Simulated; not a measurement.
COS on a (100) slab of Al (Fm-3m (No. 225)), 4 planes, outer planes Al (top) and Al (bottom), 1 a cell of 71.4 Å², relaxed and still whole (its atoms last):

```xyz
39
Lattice="8.4486 0.0000 0.0000 0.0000 8.4486 0.0000 0.0000 0.0000 23.9741" Properties=species:S:1:pos:R:3 pbc="T T T"
Al    1.4081    1.4081    8.0000
Al    1.4081    4.2243    8.0000
Al    1.4081    7.0405    8.0000
Al    4.2243    1.4081    8.0000
Al    4.2243    4.2243    8.0000
Al    4.2243    7.0405    8.0000
Al    7.0405    1.4081    8.0000
Al    7.0405    4.2243    8.0000
Al    7.0405    7.0405    8.0000
Al    2.8162    2.8162    9.9914
Al    2.8162    5.6324    9.9914
Al    2.8162    0.0000    9.9914
Al    5.6324    2.8162    9.9914
Al    5.6324    5.6324    9.9914
Al    5.6324    0.0000    9.9914
Al    0.0000    2.8162    9.9914
Al    0.0000    5.6324    9.9914
Al    0.0000    0.0000    9.9914
Al    4.2261    4.2253   12.2059
Al    4.2249    7.0411   12.2019
Al    4.2251    1.4096   12.2017
Al    7.0410    4.2253   12.2062
Al    7.0413    7.0408   12.2008
Al    7.0413    1.4100   12.2006
Al    1.4089    4.2255   12.2068
Al    1.4097    7.0412   12.2047
Al    1.4097    1.4105   12.2037
Al    5.6334    5.6318   14.3022
Al    5.6336    0.0003   14.3053
Al    5.6334    2.8126   14.3056
Al    0.0000    5.6358   14.3093
Al    0.0000    0.0022   14.2950
Al    0.0015    2.8175   14.3091
Al    2.8183    5.6359   14.3101
Al    2.8188    0.0020   14.3000
Al    2.8172    2.8179   14.3092
O    -0.3359   -0.2746   18.1290
C    -1.4902   -0.2910   17.9485
S    -3.0345   -0.3121   17.6733
```

Computed with an electronic-structure code, DFT PBE+D3(BJ), scalar-relativistic, plane waves, PAW. Cutoff 420 eV; k points 3×3×1 on the computed 39-atom cell (Γ-centred); Gaussian smearing, width 0.10 eV; no spin polarisation. The cell repeats along c with a dipole correction in the vacuum.

It binds with 0.22 eV a molecule against the clean slab and the free molecule (no zero-point or thermal terms); its shortest contact is S–Al 3.39 Å. Take first-order desorption with no barrier to adsorption, no reaction on the face and an assumed prefactor of 10^13 s⁻¹.

(1) How long does a molecule stay at 473 K?

(2) Where does its peak lie in a desorption experiment heated at 1 K/s?

(3) Is this physisorption or chemisorption?

Spin polarisation was left out, and a magnetic state may lie lower.

## Answers

(1) τ = ν⁻¹·exp(E/k_BT) with k_BT = 0.0408 eV: E/k_BT = 5.4, so τ ≈ 2×10^-11 s. At about one hit a site a second (10⁻⁶ mbar) the coverage is near τ × 1 s⁻¹, so a layer needs more than atmospheric pressure.

(2) The peak obeys E/(k_B·T_p²) = (ν/β)·exp(−E/k_BT_p). Solving gives T_p ≈ 83 K (E/k_BT_p = 30.9). An error of 0.1 eV in E moves it by about 38 K, and larger molecules have larger prefactors, which lowers it.

(3) The tightest contact, S–Al 3.39 Å, is 1.50 times the sum of covalent radii, and deformation and lateral interaction add up to 0.00 eV; about 0.02 e cross the plane between them. This is physisorption.

Wall times, where recorded: PBE+D3(BJ) cell relaxation, 2.6 s on 2 threads; PBE+D3(BJ) single point (3 runs, 3 to 39 atoms), 5.9 to 28 s each on 4 threads; PBE+D3(BJ) relaxation (5 runs, 3 to 39 atoms), 15 s to 8.7 min each on 4 threads. They ran on various Arm Neoverse and Intel Xeon processors. Launch command of the longest: `dft run input.yaml --threads 4 --pin off --max-ram 10240MiB --backend cpu --events-out ev --progress --plain --runs-dir out`. Each time covers all that its run computed. The hosts were shared, and the program was a development build.
